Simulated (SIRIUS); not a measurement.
# InAs (P6_3mc) in SIRIUS: equation of state

Aim: energy against volume of InAs in PBEsol, for its equilibrium volume and stiffness.

All numbers are computed with SIRIUS 7.12.0; they aren't measurements. Logs are shortened: lines on timing, memory, paths and dates and some standing lists are left out, and cuts for length are marked. The log counts tension as positive stress, the text compression.

## 1. The crystal as given

The structure is hexagonal, space group P6_3mc (No. 186). The conventional cell has a = 4.311 Å, b = 4.311 Å, c = 7.089 Å, α = 90.00°, β = 90.00°, γ = 120.00°. In (site symmetry 3m) is surrounded by 4 As at 2.64 to 2.65 Å. As (site symmetry 3m) has 4 In at 2.64 to 2.65 Å as nearest neighbours.

Measurements of this composition are mostly on another form, of space group No. 216.

## 2. Equation of state, PBEsol, 26.82 Å³/atom (volume scaled by 0.94)

sirius.json reads:

```json
{
  "control": {
    "processing_unit": "cpu",
    "std_evp_solver_name": "lapack",
    "gen_evp_solver_name": "lapack",
    "verbosity": 2,
    "print_forces": false,
    "ortho_rf": true,
    "use_second_variation": true,
    "rmt_max": 3.0,
    "num_bands_to_print": 24,
    "save_wf": true
  },
  "parameters": {
    "electronic_structure_method": "full_potential_lapwlo",
    "xc_functionals": ["XC_GGA_X_PBE_SOL", "XC_GGA_C_PBE_SOL"],
    "core_relativity": "dirac",
    "valence_relativity": "iora",
    "num_fv_states": 53,
    "smearing": "fermi_dirac",
    "smearing_width": 0.0018374661,
    "pw_cutoff": 20,
    "gk_cutoff": 3.61,
    "lmax_apw": 10,
    "lmax_rho": 8,
    "lmax_pot": 8,
    "num_mag_dims": 0,
    "auto_rmt": 0,
    "ngridk": [7, 7, 4],
    "shiftk": [0, 0, 0],
    "num_dft_iter": 80,
    "energy_tol": 1e-07,
    "density_tol": 1e-05,
    "use_symmetry": true
  },
  "settings": {"tol_ne": 1e-10},
  "iterative_solver": {"type": "exact"},
  "mixer": {"type": "anderson", "beta": 0.5, "max_history": 8},
  "unit_cell": {
    "lattice_vectors": [[7.9810452315, 0.0, 0.0], [-3.9905226158, 6.9117879193, 0.0], [0.0, 0.0, 13.1224016052]],
    "atom_types": ["As", "In"],
    "atom_files": {"As": "As.json", "In": "In.json"},
    "atoms": {
      "As": [[0.3333333333, 0.6666666667, 0.37491186], [0.6666666667, 0.3333333333, 0.87491186]],
      "In": [[0.3333333333, 0.6666666667, 0.00058814], [0.6666666667, 0.3333333333, 0.50058814]]
    }
  }
}
```

As.json reads:

```json
{
  "name": "arsenic",
  "symbol": "As",
  "number": 33,
  "mass": 74.9216,
  "rmin": 1e-06,
  "rmt": 2.33,
  "nrmt": 800,
  "rinf": 15.07,
  "core": "1s2s2p",
  "valence": [
    {"basis": [{"enu": -0.03, "dme": 0, "n": 0, "auto": 0}, {"enu": -0.03, "dme": 1, "n": 0, "auto": 0}]},
    {"l": 0, "n": 1, "basis": [{"enu": -0.0514, "dme": 0, "n": 0, "auto": 0}]},
    {"l": 1, "n": 2, "basis": [{"enu": 0.07, "dme": 0, "n": 0, "auto": 0}]},
    {"l": 2, "n": 3, "basis": [{"enu": 0.07, "dme": 0, "n": 0, "auto": 0}]},
    {"l": 3, "n": 4, "basis": [{"enu": 0.07, "dme": 0, "n": 0, "auto": 0}]}
  ],
  "lo": [
    {
      "l": 0,
      "basis": [{"enu": -0.0514, "dme": 0, "n": 0, "auto": 0}, {"enu": -0.0514, "dme": 1, "n": 0, "auto": 0}]
    },
    {
      "l": 0,
      "basis": [{"enu": -0.0514, "dme": 1, "n": 0, "auto": 0}, {"enu": -0.0514, "dme": 2, "n": 0, "auto": 0}]
    },
    {
      "l": 0,
      "basis": [{"enu": -6.6808, "dme": 0, "n": 3, "auto": 1}, {"enu": -6.6808, "dme": 1, "n": 3, "auto": 1}]
    },
    {
      "l": 0,
      "basis": [{"enu": -0.0514, "dme": 0, "n": 0, "auto": 0}, {"enu": 2.159, "dme": 0, "n": 0, "auto": 0}]
    },
    {"l": 1, "basis": [{"enu": 0.07, "dme": 0, "n": 0, "auto": 0}, {"enu": 0.07, "dme": 1, "n": 0, "auto": 0}]},
    {
      "l": 1,
      "basis": [{"enu": -4.6309, "dme": 0, "n": 3, "auto": 1}, {"enu": -4.6309, "dme": 1, "n": 3, "auto": 1}]
    },
    {
      "l": 1,
      "basis": [{"enu": -4.6309, "dme": 1, "n": 3, "auto": 1}, {"enu": 0.07, "dme": 0, "n": 0, "auto": 0}]
    },
    {"l": 1, "basis": [{"enu": 0.07, "dme": 0, "n": 0, "auto": 0}, {"enu": 3.4593, "dme": 0, "n": 0, "auto": 0}]},
    {"l": 2, "basis": [{"enu": 0.07, "dme": 0, "n": 0, "auto": 0}, {"enu": 0.07, "dme": 1, "n": 0, "auto": 0}]},
    {
      "l": 2,
      "basis": [{"enu": -1.2385, "dme": 0, "n": 3, "auto": 1}, {"enu": -1.2385, "dme": 1, "n": 3, "auto": 1}]
    },
    {
      "l": 2,
      "basis": [{"enu": -1.2385, "dme": 1, "n": 3, "auto": 1}, {"enu": 0.07, "dme": 0, "n": 0, "auto": 0}]
    },
    {"l": 2, "basis": [{"enu": 0.07, "dme": 0, "n": 0, "auto": 0}, {"enu": 3.9013, "dme": 0, "n": 0, "auto": 0}]},
    {"l": 3, "basis": [{"enu": 0.07, "dme": 0, "n": 0, "auto": 0}, {"enu": 0.07, "dme": 1, "n": 0, "auto": 0}]},
    {"l": 3, "basis": [{"enu": 0.07, "dme": 0, "n": 0, "auto": 0}, {"enu": 3.2751, "dme": 0, "n": 0, "auto": 0}]}
  ],
  "free_atom": [... radial grid and density of the free atom, the start of the SCF ...]
}
```

In.json reads:

```json
{
  "name": "indium",
  "symbol": "In",
  "number": 49,
  "mass": 114.818,
  "rmin": 1e-06,
  "rmt": 2.48,
  "nrmt": 800,
  "rinf": 19.56,
  "core": "1s2s2p3s3p3d",
  "valence": [
    {"basis": [{"enu": -0.03, "dme": 0, "n": 0, "auto": 0}, {"enu": -0.03, "dme": 1, "n": 0, "auto": 0}]},
    {"l": 0, "n": 1, "basis": [{"enu": 0.0142, "dme": 0, "n": 0, "auto": 0}]},
    {"l": 1, "n": 2, "basis": [{"enu": 0.07, "dme": 0, "n": 0, "auto": 0}]},
    {"l": 2, "n": 3, "basis": [{"enu": 0.07, "dme": 0, "n": 0, "auto": 0}]},
    {"l": 3, "n": 4, "basis": [{"enu": 0.07, "dme": 0, "n": 0, "auto": 0}]}
  ],
  "lo": [
    {
      "l": 0,
      "basis": [{"enu": 0.0142, "dme": 0, "n": 0, "auto": 0}, {"enu": 0.0142, "dme": 1, "n": 0, "auto": 0}]
    },
    {
      "l": 0,
      "basis": [{"enu": -4.2073, "dme": 0, "n": 4, "auto": 1}, {"enu": -4.2073, "dme": 1, "n": 4, "auto": 1}]
    },
    {
      "l": 0,
      "basis": [{"enu": -4.2073, "dme": 1, "n": 4, "auto": 1}, {"enu": 0.0142, "dme": 0, "n": 0, "auto": 0}]
    },
    {
      "l": 0,
      "basis": [{"enu": 0.0142, "dme": 0, "n": 0, "auto": 0}, {"enu": 2.6156, "dme": 0, "n": 0, "auto": 0}]
    },
    {"l": 1, "basis": [{"enu": 0.07, "dme": 0, "n": 0, "auto": 0}, {"enu": 0.07, "dme": 1, "n": 0, "auto": 0}]},
    {
      "l": 1,
      "basis": [{"enu": -2.6947, "dme": 0, "n": 4, "auto": 1}, {"enu": -2.6947, "dme": 1, "n": 4, "auto": 1}]
    },
    {
      "l": 1,
      "basis": [{"enu": -2.6947, "dme": 1, "n": 4, "auto": 1}, {"enu": 0.07, "dme": 0, "n": 0, "auto": 0}]
    },
    {"l": 1, "basis": [{"enu": 0.07, "dme": 0, "n": 0, "auto": 0}, {"enu": 3.0617, "dme": 0, "n": 0, "auto": 0}]},
    {"l": 2, "basis": [{"enu": 0.07, "dme": 0, "n": 0, "auto": 0}, {"enu": 0.07, "dme": 1, "n": 0, "auto": 0}]},
    {
      "l": 2,
      "basis": [{"enu": -0.5203, "dme": 0, "n": 4, "auto": 1}, {"enu": -0.5203, "dme": 1, "n": 4, "auto": 1}]
    },
    {
      "l": 2,
      "basis": [{"enu": -0.5203, "dme": 1, "n": 4, "auto": 1}, {"enu": 0.07, "dme": 0, "n": 0, "auto": 0}]
    },
    {"l": 2, "basis": [{"enu": 0.07, "dme": 0, "n": 0, "auto": 0}, {"enu": 3.4519, "dme": 0, "n": 0, "auto": 0}]},
    {"l": 3, "basis": [{"enu": 0.07, "dme": 0, "n": 0, "auto": 0}, {"enu": 0.07, "dme": 1, "n": 0, "auto": 0}]},
    {"l": 3, "basis": [{"enu": 0.07, "dme": 0, "n": 0, "auto": 0}, {"enu": 2.8991, "dme": 0, "n": 0, "auto": 0}]}
  ],
  "free_atom": [... radial grid and density of the free atom, the start of the SCF ...]
}
```

sirius_start.json reads:

```json
{
  "control": {
    "processing_unit": "cpu",
    "std_evp_solver_name": "lapack",
    "gen_evp_solver_name": "lapack",
    "verbosity": 1,
    "print_forces": false,
    "ortho_rf": true,
    "use_second_variation": true,
    "rmt_max": 3.0,
    "num_bands_to_print": 24,
    "save_wf": false
  },
  "parameters": {
    "electronic_structure_method": "full_potential_lapwlo",
    "xc_functionals": ["XC_LDA_X", "XC_LDA_C_PW"],
    "core_relativity": "dirac",
    "valence_relativity": "iora",
    "num_fv_states": 53,
    "smearing": "fermi_dirac",
    "smearing_width": 0.0055123983,
    "pw_cutoff": 20,
    "gk_cutoff": 2.88,
    "lmax_apw": 10,
    "lmax_rho": 8,
    "lmax_pot": 8,
    "num_mag_dims": 0,
    "auto_rmt": 0,
    "ngridk": [3, 3, 2],
    "shiftk": [0, 0, 0],
    "num_dft_iter": 30,
    "energy_tol": 0.01,
    "density_tol": 0.05,
    "use_symmetry": true
  },
  "settings": {"tol_ne": 1e-10},
  "iterative_solver": {"type": "exact"},
  "mixer": {"type": "anderson", "beta": 0.5, "max_history": 8},
  "unit_cell": {
    "lattice_vectors": [[7.9810452315, 0.0, 0.0], [-3.9905226158, 6.9117879193, 0.0], [0.0, 0.0, 13.1224016052]],
    "atom_types": ["As", "In"],
    "atom_files": {"As": "As.json", "In": "In.json"},
    "atoms": {
      "As": [[0.3333333333, 0.6666666667, 0.37491186], [0.6666666667, 0.3333333333, 0.87491186]],
      "In": [[0.3333333333, 0.6666666667, 0.00058814], [0.6666666667, 0.3333333333, 0.50058814]]
    }
  }
}
```

Potentials or basis: all-electron FP-LAPW, apw+lo standard.

Run with:

```console
$ OMP_NUM_THREADS=1 sirius.scf --input=sirius_start.json --output=start.json
$ OMP_NUM_THREADS=1 sirius.scf --input=sirius.json --output=output.json --task=1
```

Standard output:

```text
[info] SIRIUS version : 7.12.0
[info] number of MPI ranks           : 1
[info] MPI grid                      : 1 1
[info] maximum number of OMP threads : 1
[fft] FFT context for density and potential
[fft] =====================================
[fft]   plane wave cutoff                     : 20
[fft]   grid size                             : 54 54 90   total : 262440
[fft]   grid limits                           : -26 27   -26 27   -44 45
[fft]   number of G-vectors within the cutoff : 97895
[fft]   number of G-shells                    : 4747
[fft] FFT context for coarse grid
[fft] =====================================
[fft]   plane wave cutoff                     : 7.22
[fft]   grid size                             : 24 24 36   total : 20736
[fft]   grid limits                           : -11 12   -11 12   -17 18
[fft]   number of G-vectors within the cutoff : 4585
[fft]   number of G-shells                    : 284
[unit cell] lattice vectors
[unit cell]   a1 :       7.9810452315      0.0000000000      0.0000000000
[unit cell]   a2 :      -3.9905226158      6.9117879193      0.0000000000
[unit cell]   a3 :       0.0000000000      0.0000000000     13.1224016052
[unit cell] reciprocal lattice vectors
[unit cell]   b1 :       0.7872634630      0.4545267723     -0.0000000000
[unit cell]   b2 :       0.0000000000      0.9090535445      0.0000000000
[unit cell]   b3 :       0.0000000000     -0.0000000000      0.4788136727
[unit cell] unit cell volume :       723.87487168 [a.u.^3]
[unit cell] 1/sqrt(omega)    :         0.03716792
[unit cell] MT volume        :       233.75400481 (32.29%)
[unit cell] IT volume        :       490.12086687 (67.71%)
[unit cell] number of atom types : 2
[unit cell] type id : 0 symbol : As mt_radius :   2.330000 num_atoms : 2
[unit cell] type id : 1 symbol : In mt_radius :   2.480000 num_atoms : 2
[unit cell] total number of atoms : 4
[... 389 lines left out ...]
[diagonalize] ik:   20   -6.616714   -6.616714   -4.542845   -4.542845   -4.542295   -4.542295   -4.542295   -4.542295   -4.072236   -4.072236   -2.547951   -2.547951   -2.547738   -2.547738   -2.547736   -2.547736   -1.134057   -1.134057   -1.133768   -1.133768   -1.133759   -1.133759   -1.133342   -1.133342
[diagonalize] ik:   21   -6.616714   -6.616714   -4.542845   -4.542845   -4.542295   -4.542295   -4.542295   -4.542295   -4.072236   -4.072236   -2.547951   -2.547951   -2.547739   -2.547739   -2.547737   -2.547737   -1.134053   -1.134053   -1.133775   -1.133775   -1.133762   -1.133762   -1.133342   -1.133342
[diagonalize] ik:   22   -6.616714   -6.616714   -4.542846   -4.542846   -4.542295   -4.542295   -4.542295   -4.542295   -4.072236   -4.072236   -2.547951   -2.547951   -2.547741   -2.547741   -2.547738   -2.547738   -1.134052   -1.134052   -1.133783   -1.133783   -1.133767   -1.133767   -1.133348   -1.133348
[diagonalize] ik:   23   -6.616714   -6.616714   -4.542845   -4.542845   -4.542295   -4.542295   -4.542295   -4.542295   -4.072235   -4.072235   -2.547950   -2.547950   -2.547740   -2.547740   -2.547737   -2.547737   -1.134044   -1.134044   -1.133774   -1.133774   -1.133760   -1.133760   -1.133334   -1.133334
[generate_core_charge_density] atom class : 0
[generate_core_charge_density]   n,l,k : 1 0 1  energy :        -429.87495770
[generate_core_charge_density]   n,l,k : 2 0 1  energy :         -54.21824486
[generate_core_charge_density]   n,l,k : 2 1 1  energy :         -48.41720377
[generate_core_charge_density]   n,l,k : 2 1 2  energy :         -47.07488500
[generate_core_charge_density] atom class : 1
[generate_core_charge_density]   n,l,k : 1 0 1  energy :       -1018.48613159
[generate_core_charge_density]   n,l,k : 2 0 1  energy :        -152.20067729
[generate_core_charge_density]   n,l,k : 2 1 1  energy :        -141.93682118
[generate_core_charge_density]   n,l,k : 2 1 2  energy :        -134.19274921
[generate_core_charge_density]   n,l,k : 3 0 1  energy :         -28.61787867
[generate_core_charge_density]   n,l,k : 3 1 1  energy :         -24.47542460
[... 28 lines left out ...]
[find] valence_eval_sum               :    -157.96581906
[find] core_eval_sum                  :   -9538.75369878
[find] kinetic energy                 :   16971.26630275
[find] enuc                           :  -19753.06016661
[find] <rho|V^{XC}>                   :    -629.54115820
[find] <rho|E^{XC}>                   :    -479.20241193
[find] <mag|B^{XC}>                   :       0.00000000
[find] <rho|V^{H}>                    :  -26038.44466239
[find] smearing (-TS)                 :      -0.00004348
[find] SCF correction                 :       0.00008499
[find] Total energy                   :  -16280.21852199 (Ha),  -32560.43704398 (Ry)
[find] Free energy (E-TS)             :  -16280.21856547 (Ha),  -32560.43713095 (Ry)
[find] band gap (eV)                  :       0.00000000
[find] Efermi                         :       0.16277521
[find] iteration : 7, RMS (target) : 3.0209e-06 (1.0000e-05) , energy difference (target) : -3.3520e-08 (1.0000e-07)
[find] converged after 8 SCF iterations!
[find] Charges and magnetic moments
[find] --------------------------------------------------------------------------------
[find] atom      charge    core leakage
[find] --------------------------------------------------------------------------------
[find]    0   31.385133    0.000000e+00
[find]    1   31.385133    0.000000e+00
[find]    2   47.185730    5.011648e-10
[find]    3   47.185730    5.011648e-10
[find] total core leakage    : 1.00232970e-09
[find] interstitial charge   : 6.858270
[find] total charge          : 163.999995
[find] Energy
[find] --------------------------------------------------------------------------------
[find] valence_eval_sum               :    -157.96581906
[find] core_eval_sum                  :   -9538.75369878
[find] kinetic energy                 :   16971.26630275
[find] enuc                           :  -19753.06016661
[find] <rho|V^{XC}>                   :    -629.54115820
[find] <rho|E^{XC}>                   :    -479.20241193
[find] <mag|B^{XC}>                   :       0.00000000
[find] <rho|V^{H}>                    :  -26038.44466239
[find] smearing (-TS)                 :      -0.00004348
[find] SCF correction                 :       0.00008499
[find] Total energy                   :  -16280.21852199 (Ha),  -32560.43704398 (Ry)
[find] Free energy (E-TS)             :  -16280.21856547 (Ha),  -32560.43713095 (Ry)
[find] band gap (eV)                  :       0.00000000
[find] Efermi                         :       0.16277521
```

Wall time 3.7 min (1 thread of Arm Neoverse V1, shared host); peak memory 0.82 GiB.

What came out:

| Property | Result |
| --- | --- |
| Free energy | -443007.3156 eV |
| Band gap on the k mesh | none (metal or under the smearing width) |
| All electrons inside the program's atomic spheres | In 47.19; As 31.39 (radii As 2.33, In 2.48 bohr) |

## 3. Equation of state, PBEsol, 27.39 Å³/atom (volume scaled by 0.96)

sirius.json: that of step 2 with these lines changed.

```diff
@@ -39,3 +39,3 @@
   "unit_cell": {
-    "lattice_vectors": [[7.9810452315, 0.0, 0.0], [-3.9905226158, 6.9117879193, 0.0], [0.0, 0.0, 13.1224016052]],
+    "lattice_vectors": [[8.0372516274, 0.0, 0.0], [-4.0186258138, 6.9604640858, 0.0], [0.0, 0.0, 13.214815929]],
     "atom_types": ["As", "In"],
```

As.json is that of step 2.

In.json is that of step 2.

sirius_start.json: that of step 2 with these lines changed.

```diff
@@ -39,3 +39,3 @@
   "unit_cell": {
-    "lattice_vectors": [[7.9810452315, 0.0, 0.0], [-3.9905226158, 6.9117879193, 0.0], [0.0, 0.0, 13.1224016052]],
+    "lattice_vectors": [[8.0372516274, 0.0, 0.0], [-4.0186258138, 6.9604640858, 0.0], [0.0, 0.0, 13.214815929]],
     "atom_types": ["As", "In"],
```

Potentials or basis: all-electron FP-LAPW, apw+lo standard.

Run with:

```console
$ OMP_NUM_THREADS=1 sirius.scf --input=sirius_start.json --output=start.json
$ OMP_NUM_THREADS=1 sirius.scf --input=sirius.json --output=output.json --task=1
```

Run time: 3.8 min. Hardware: 1 thread of Arm Neoverse V1, shared host; peak memory 0.84 GiB.

The run converged. Its results:

| Property | Result |
| --- | --- |
| Free energy | -443007.3504 eV |
| Band gap on the k mesh | none (metal or under the smearing width) |
| All electrons inside the program's atomic spheres | In 47.17; As 31.36 (radii As 2.33, In 2.48 bohr) |

[end of part 1 of 3]
